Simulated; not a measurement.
# TaIn2S2: a series of runs

One slab, TaIn2S2, is run at these levels: LDA, PBE; tasks: projected density of states.

All numbers are computed with an electronic-structure code; they aren't measurements. Logs are shortened: lines on timing, memory, paths and dates and some standing lists are left out, and cuts for length are marked.

### 1 The cell of the first run

The cell holds a slab with vacuum, 5 atoms: a = 3.316 Å, b = 3.316 Å, c = 23.830 Å, α = 90.00°, β = 90.00°, γ = 120.00°.

### 2 Projected density of states, LDA (the (0 0 1) slab of TaInS2, cut from the database cell, not relaxed)

input.yaml

```yaml
crystal:
  lattice:
    - [3.3157507391, 0.0, 0.0]
    - [-1.6578753696, 2.8715243727, 0.0]
    - [0.0, 0.0, 23.83040617]
  atoms:
    - { symbol: In, position: [0.66666667, 0.33333334, 0.3147239685] }
    - { symbol: S, position: [0.66666667, 0.33333334, 0.4348229529] }
    - { symbol: Ta, position: [0.0, 0.0, 0.5] }
    - { symbol: S, position: [0.66666667, 0.33333334, 0.5651770471] }
    - { symbol: In, position: [0.66666667, 0.33333334, 0.6852760315] }
hamiltonian:
  xc: lda
  pseudopotentials: { kind: paw }
kpoints:
  mp_grid: { grid: [9, 9, 1] }
scf:
  occupations: { method: fermi_dirac, width: 0.05 }
  n_extra_bands: 12
output:
  forces: true
  eigenvalues: true
  dos: { projected: true, de: 0.05, nscf_kmesh: { grid: [14, 14, 1] } }
efield:
  axis: 3
  dipole_correction: true
  ramp_width: 0.04
```

Potentials or basis: built-in PAW.

Run with:

```bash
dft run input.yaml --threads 4 --pin off --max-ram 11264MiB --backend cpu --events-out ev --progress --plain --runs-dir out
```

Output:

```text
Warning: RAYON_NUM_THREADS=4 ignored (pool sized by the plan → 4); use --threads N
scf.n_extra_bands = 12 over 26 filled bands (N_el = 51.0): the run solves 38 bands
Engine: dft, aarch64-unknown-linux-gnu
Pseudopotentials: kind: paw
Pseudopotential: In, paw, valence charge 13, recommended cutoff 420 eV (normal), In.paw
Pseudopotential: S, paw, valence charge 6, recommended cutoff 420 eV (normal), S.paw
Pseudopotential: Ta, paw, valence charge 13, recommended cutoff 420 eV (normal), Ta.paw
Functional definition: SPW92
  exchange = slater_x
  correlation = pw_c
Crystal: 5 atoms, lattice volume = 226.895 Å³
Basis set: ecut = 420 eV, 4507 PW (Γ)
Bands: 38, of which v1, the nominal top of the filled ones, is band 26 counted from 1 (25 counted from 0)
Symmetry: 6 space group operations
k-points: 12 of 81 (time reversal used)
Non-local potential: In, projectors of the file, l = 0: 2, l = 1: 2, l = 2: 2, l = 3: 2
Non-local potential: S, projectors of the file, l = 0: 2, l = 1: 2, l = 2: 2
Non-local potential: Ta, projectors of the file, l = 0: 3, l = 1: 2, l = 2: 2, l = 3: 1
PAW form: soft (Blöchl's): semilocal exchange-correlation on the pseudo side does not see the compensation charge
PAW frozen core: In, regenerated for the run's functional, and the local potential with it (the file was generated under x = pbe(κ = 0.804, μ = 0.2195149727645171), c = pbe(β = 0.06672455060314922))
PAW frozen core: S, regenerated for the run's functional, and the local potential with it (the file was generated under x = pbe(κ = 0.804, μ = 0.2195149727645171), c = pbe(β = 0.06672455060314922))
PAW frozen core: Ta, regenerated for the run's functional, and the local potential with it (the file was generated under x = pbe(κ = 0.804, μ = 0.2195149727645171), c = pbe(β = 0.06672455060314922))
PAW one-centre angular grid: In, 590 points (default); XC on 64 Gauss nodes
PAW one-centre angular grid: S, 110 points (default); XC on 64 Gauss nodes
PAW one-centre angular grid: Ta, 590 points (default); XC on 64 Gauss nodes
Initial density: superposition of atomic densities (neutral atoms: chi_scale 0, normalization atom), corrected by the library's trained network
Initial wavefunctions: pseudopotential atomic-orbital guess
Functional: x = slater, c = lda
SCF iter   1: F=—  HF=-22339.329666 eV  |F-HF|=—  |Δ(HF+E_count)|=         —  Δρ=5.68e-3  dr2=2.58e-1  ethr=1.77e-3  p=0.000 e·Å  D=5.59e-14 V/Å  ΔV_dip=-0.00 eV  dr2_dipole=4.04e-7  V_vac-E_F(+/−)=3.96/3.96 eV  ⟨swp⟩=7.2  Hψ=2137  notcnv=0  defer=15
efield: sawtooth ramp at fractional position 0.9800 (placed from the atoms, in the widest stretch of the axis that holds none; the zero of the levels goes with the place), width 0.0400; the density the first Hamiltonian is built on has a dipole p = 0.000 e·Å; the dipole correction subtracts the counter field D = 5.59e-14 V/Å, which shifts the + side's vacuum level by -0.00 eV against the − side's; the planar-averaged density in the ramp window peaks in size at 1.6e-5 e/Å³
preconditioner: auto → LDOS  [insulator: Δε(μ)=0.118 eV  Ē_g=13.524 eV  σ=0.050 eV  W_gap=0.51  n_scr=16 (ndim 8)  ℏωp=16.2 eV  f_vac=0.467  D(μ)=1.02/eV (n_scr^D=6)  ε∞_Penn≈2.4  β→1.0]
SCF iter   2: F=—  HF=-22339.352823 eV  |F-HF|=—  |Δ(HF+E_count)|=   2.32e-2  Δρ=5.97e-3  dr2=3.63e-1  ethr=5.07e-4  p=0.000 e·Å  D=5.61e-5 V/Å  ΔV_dip=-0.00 eV  dr2_dipole=4.10e-6  V_vac-E_F(+/−)=4.06/4.07 eV  ⟨swp⟩=4.0  Hψ=1004  notcnv=0  defer=49
SCF iter   3: F=—  HF=-22339.295363 eV  |F-HF|=—  |Δ(HF+E_count)|=   5.75e-2  Δρ=7.09e-4  dr2=4.81e-3  ethr=5.07e-4  p=0.000 e·Å  D=1.83e-5 V/Å  ΔV_dip=-0.00 eV  dr2_dipole=2.55e-7  V_vac-E_F(+/−)=3.85/3.85 eV  ⟨swp⟩=2.9  Hψ=651  notcnv=0  defer=49
SCF iter   4: F=—  HF=-22339.294987 eV  |F-HF|=—  |Δ(HF+E_count)|=   3.76e-4  Δρ=2.98e-4  dr2=2.87e-4  ethr=9.43e-6  p=-0.000 e·Å  D=-2.39e-6 V/Å  ΔV_dip=0.00 eV  dr2_dipole=2.91e-10  V_vac-E_F(+/−)=3.80/3.80 eV  ⟨swp⟩=2.7  Hψ=797  notcnv=0  defer=42
SCF iter   5: F=—  HF=-22339.294956 eV  |F-HF|=—  |Δ(HF+E_count)|=   3.05e-5  Δρ=6.21e-5  dr2=1.14e-5  ethr=5.63e-7  p=-0.000 e·Å  D=-7.26e-7 V/Å  ΔV_dip=0.00 eV  dr2_dipole=1.04e-10  V_vac-E_F(+/−)=3.77/3.77 eV  ⟨swp⟩=2.0  Hψ=674  notcnv=0  defer=42
SCF iter   6: F=—  HF=-22339.294890 eV  |F-HF|=—  |Δ(HF+E_count)|=   6.59e-5  Δρ=2.12e-5  dr2=8.90e-7  ethr=2.24e-8  p=-0.000 e·Å  D=-9.02e-7 V/Å  ΔV_dip=0.00 eV  dr2_dipole=1.39e-11  V_vac-E_F(+/−)=3.77/3.77 eV  ⟨swp⟩=2.6  Hψ=720  notcnv=0  defer=42
SCF iter   7: F=—  HF=-22339.294891 eV  |F-HF|=—  |Δ(HF+E_count)|=   3.38e-7  Δρ=6.54e-6  dr2=1.36e-7  ethr=1.96e-10  p=0.000 e·Å  D=8.51e-7 V/Å  ΔV_dip=-0.00 eV  dr2_dipole=2.43e-11  V_vac-E_F(+/−)=3.77/3.77 eV  ⟨swp⟩=13.7  Hψ=2556  notcnv=0
SCF iter   8: F=-22339.294891 eV  HF=-22339.294891 eV  |F-HF|=2.88e-9  |Δ(HF+E_count)|=   9.23e-9  Δρ=1.88e-6  dr2=1.05e-8  ethr=1.96e-10  p=-0.000 e·Å  D=-4.40e-7 V/Å  ΔV_dip=0.00 eV  dr2_dipole=4.31e-12  V_vac-E_F(+/−)=3.77/3.77 eV  ⟨swp⟩=6.4  Hψ=1635  notcnv=0
SCF 1 converged in 8 iterations: F = -22339.294891 eV  dr2 = 1.05e-8
NSCF: frozen V_eff on 24 k-points
efield: sawtooth ramp at fractional position 0.9800 (kept from the solve that this one continues, or follows in the run), width 0.0400; the density the first Hamiltonian is built on has a dipole p = -0.000 e·Å; the dipole correction subtracts the counter field D = -4.40e-7 V/Å, which shifts the + side's vacuum level by +0.00 eV against the − side's; the planar-averaged density in the ramp window peaks in size at 2.8e-6 e/Å³
SCF converged after 8 iterations
Free energy (F): -22339.294891 eV
Harris-Foulkes:  -22339.294891 eV  (|F-HF|=2.88e-9)
Internal energy: -22339.282020 eV  (E = F + TS)
E sigma→0 (E₀):  -22339.288455 eV
Entropy (-TS):   -0.012871 eV (-2.574 meV/atom)
Fermi energy:    2.952463 eV
Dipole field:    D = 0.000002 V/Å  (p = 0.000003 e·Å, saw-weighted, corrected)
Work function:   Φ+ = 3.7707 eV   Φ− = 3.7708 eV
Levels:          The Fermi level and band energies are counted from a zero that moves with the ramp; work functions are not
--- Per-component energies (eV) ---
  E_band       = -603.349532
  E_kinetic    = 1064.738211
  E_local      = -30591.119675  (includes V_loc(G=0)·N_el)
  E_nonlocal   = 816.951439
  E_hartree    = 14707.328228
  E_xc         = -837.546414
  E_vxc        = -582.734877  (∫ρ·V_xc dr)
  E_paw        = -17311.125575  (= ΣΔE_a)
  E_vpaw       = -725.830552  (= ΣTr[D̂ρ^β])
  E_aug_tail   = 0.000196  (compensation charges beyond the density's cutoff)
  E_efield     = 0.000000  (sawtooth field / dipole correction)
  E_vefield    = 0.000000  (∫n·V_field dr)
  E_ewald      = 9810.357199
  E_core_change = 1.134371  (= ΣΔE_core)
  E_smearing   = -0.012871  (= −TS)
  E_closure    = -0.000000  (closes the sum)
  Σ components = -22339.294891   (vs F -22339.294891, Δ=0.00e0)
--- Forces (eV/Å), atoms counted from 1 ---
  atom   1  In    -0.00000000    -0.00000000     0.46296884
  atom   2  S      0.00000000    -0.00000000    -0.01661712
  atom   3  Ta     0.00000000    -0.00000000    -0.00000038
  atom   4  S      0.00000000    -0.00000000     0.01662046
  atom   5  In     0.00000000    -0.00000000    -0.46296922
  max |Σ_I F_I| component: 2.58e-6 eV/Å
--- Band table (eV; the first three rows and the last of 12) ---
  k-point 0: bands = ["-65.0694", "-31.6277", "-31.4914", "-31.4914", "-11.9501", "-11.6942", "-11.5494", "-11.5447", "-11.5447", "-11.5447", "-11.5447", "-11.3864", "-11.3864", "-11.3864", "-11.3864", "-10.3646", "-5.0470", "-4.5356", "-2.9896", "-0.1466", "0.0052", "0.0052", "1.0661", "1.0661", "2.0837", "3.8776", "4.4342", "5.6814", "5.6814", "5.7069", "5.7069", "6.4841", "6.9061", "7.2660", "8.0398", "9.2977", "9.9673", "10.8602"]
  k-point 1: bands = ["-65.0676", "-31.6202", "-31.5307", "-31.5003", "-11.8363", "-11.6718", "-11.5556", "-11.5514", "-11.5100", "-11.5100", "-11.4678", "-11.4081", "-11.4042", "-11.3910", "-11.3910", "-10.3017", "-4.8242", "-4.3288", "-2.7775", "-0.5211", "-0.2861", "0.1461", "0.7953", "0.8713", "2.2583", "3.9688", "4.0623", "5.6155", "5.6913", "5.7336", "6.0324", "6.7786", "7.1471", "7.8972", "8.4641", "9.5265", "10.4533", "10.6316"]
  k-point 2: bands = ["-65.0632", "-31.6288", "-31.6010", "-31.5229", "-11.6801", "-11.6484", "-11.5586", "-11.5377", "-11.4622", "-11.4614", "-11.4208", "-11.4208", "-11.4026", "-11.4026", "-11.1142", "-10.1348", "-4.1849", "-3.7096", "-2.2348", "-1.5333", "-0.7810", "0.2433", "0.4855", "0.5392", "2.3922", "3.6683", "4.2737", "5.5422", "6.0180", "6.1212", "6.7228", "7.4263", "7.5598", "7.5897", "7.8549", "8.7182", "9.8425", "10.1459"]
  k-point 11: bands = ["-65.0524", "-31.7400", "-31.6977", "-31.5549", "-11.5076", "-11.5075", "-11.5075", "-11.5075", "-11.4687", "-11.4681", "-11.4250", "-11.4250", "-11.4248", "-11.4248", "-9.8111", "-9.6453", "-2.7016", "-2.4669", "-1.9842", "-1.6566", "-0.8551", "-0.6486", "1.3032", "1.7549", "2.7971", "2.9149", "2.9892", "3.1050", "3.4830", "5.0088", "6.3056", "6.4529", "7.2703", "8.5842", "8.6125", "8.8113", "9.0851", "9.6008"]
```

It took 7.2 s on 4 threads of Arm Neoverse V2, shared host; peak memory 0.56 GiB.

Results:

```yaml
Free_energy: -22339.2949 eV
Largest_force: 0.463 eV/Å
Band_gap_on_the_k_mesh: none (metal or under the smearing width)
Density_of_states_at_the_Fermi_level: 1.10 states/eV per cell
Work_function_of_the_upper_face: 3.77 eV
Work_function_of_the_lower_face: 3.77 eV
Dipole_across_the_slab: 0.000 e·Å
```

Forces on the atoms (eV/Å):
```
In   0.000  0.000  0.463
S    0.000  0.000 -0.017
Ta   0.000  0.000  0.000
S    0.000  0.000  0.017
In   0.000  0.000 -0.463
```

Levels at points of the mesh, in eV from the Fermi level:
```tsv
k point	band 23	band 24	band 25	band 26	band 27	band 28
(0.00, 0.00, 0.00)	-1.89	-1.89	-0.87	0.93	1.48	2.73
```

States per cell in windows of 1 eV (zero at the Fermi level; states under -8 eV left out):
```csv
from (eV),total,S 3p,In 5p,Ta 5d,In 5s,Ta 6s,S 3s
-8.0,0.61,0.12,0.10,0.02,0.35,0.01,0.01
-7.0,1.62,0.63,0.27,0.18,0.42,0.06,0.03
-6.0,3.74,1.98,0.34,0.60,0.54,0.13,0.09
-5.0,2.25,1.13,0.22,0.34,0.43,0.04,0.06
-4.0,3.36,1.92,0.31,0.64,0.37,0.02,0.04
-3.0,3.95,2.45,0.44,0.58,0.35,0.01,0.03
-2.0,0.94,0.19,0.38,0.12,0.22,0.00,0.01
-1.0,2.54,0.26,0.78,1.17,0.20,0.03,0.01
0.0,1.58,0.13,0.83,0.28,0.23,0.01,0.05
1.0,2.01,0.14,1.24,0.27,0.17,0.01,0.10
2.0,3.81,0.56,1.22,1.48,0.18,0.04,0.09
3.0,5.06,0.75,1.37,2.00,0.16,0.07,0.11
4.0,4.03,0.56,1.01,0.84,0.12,0.15,0.06
5.0,4.17,0.33,1.00,0.39,0.10,0.24,0.07
6.0,3.80,0.13,0.74,0.10,0.04,0.17,0.04
7.0,0.54,0.01,0.12,0.00,0.02,0.01,0.00
```

Caveat: the PAW data sets come from PBE, with cores solved anew for the run's functional, which leaves a small shift of forces and pressure; the density of states is complete only up to the lowest level of the last band computed.

### 3 Projected density of states, PBE (the (0 0 1) slab of TaInS2, cut from the database cell, not relaxed)

Edit input.yaml of step 2 so:

```diff
@@ -12,3 +12,3 @@
 hamiltonian:
-  xc: lda
+  xc: pbe
   pseudopotentials: { kind: paw }
```

Potentials or basis: built-in PAW.

Run with:

```bash
dft run input.yaml --threads 4 --pin off --max-ram 11264MiB --backend cpu --events-out ev --progress --plain --runs-dir out
```

Wall time 7.1 s (4 threads of Arm Neoverse V2, shared host); peak memory 0.58 GiB.

Results (log left out):

- Free energy: -22935.3437 eV
- Largest force: 0.437 eV/Å
- Band gap on the k mesh: none (metal or under the smearing width)
- Density of states at the Fermi level: 1.08 states/eV per cell
- Work function of the upper face: 3.46 eV
- Work function of the lower face: 3.46 eV
- Dipole across the slab: 0.000 e·Å

Forces in eV/Å, atoms in the order of the input:
```
In   0.000  0.000  0.205
S    0.000  0.000 -0.437
Ta   0.000  0.000  0.000
S    0.000  0.000  0.437
In   0.000  0.000 -0.205
```

Levels at points of the mesh, in eV from the Fermi level:
| k point | band 22 | band 23 | band 24 | band 25 | band 26 | band 27 | band 28 | band 29 |
| --- | --- | --- | --- | --- | --- | --- | --- | --- |
| (0.00, 0.00, 0.00) | -2.99 | -1.94 | -1.94 | -0.86 | 0.89 | 1.46 | 2.74 | 2.74 |

States per cell in windows of 1 eV (zero at the Fermi level; states under -8 eV left out):
```
from (eV)  total  S 3p  In 5p  Ta 5d  In 5s  Ta 6s  S 3s
     -8.0   0.59  0.13   0.09   0.02   0.32   0.01  0.01
     -7.0   1.66  0.67   0.27   0.19   0.41   0.07  0.03
     -6.0   3.75  2.01   0.34   0.59   0.52   0.13  0.09
     -5.0   2.27  1.15   0.23   0.35   0.41   0.04  0.06
     -4.0   3.35  1.95   0.32   0.62   0.36   0.01  0.03
     -3.0   3.97  2.46   0.47   0.57   0.36   0.01  0.03
     -2.0   0.87  0.13   0.37   0.10   0.23   0.00  0.01
     -1.0   2.52  0.25   0.76   1.18   0.21   0.03  0.01
      0.0   1.56  0.13   0.82   0.27   0.24   0.01  0.04
      1.0   1.97  0.13   1.23   0.26   0.16   0.01  0.09
      2.0   3.74  0.53   1.21   1.43   0.18   0.03  0.09
      3.0   5.45  0.75   1.38   2.06   0.17   0.06  0.12
      4.0   4.07  0.55   1.00   0.86   0.12   0.14  0.06
      5.0   4.09  0.32   0.96   0.39   0.10   0.23  0.07
      6.0   3.73  0.13   0.72   0.10   0.04   0.17  0.04
      7.0   0.40  0.01   0.12   0.00   0.02   0.01  0.00
```

Caveat: the density of states is complete only up to the lowest level of the last band computed. The run has no spin-orbit coupling, so splittings on Ta are missing.
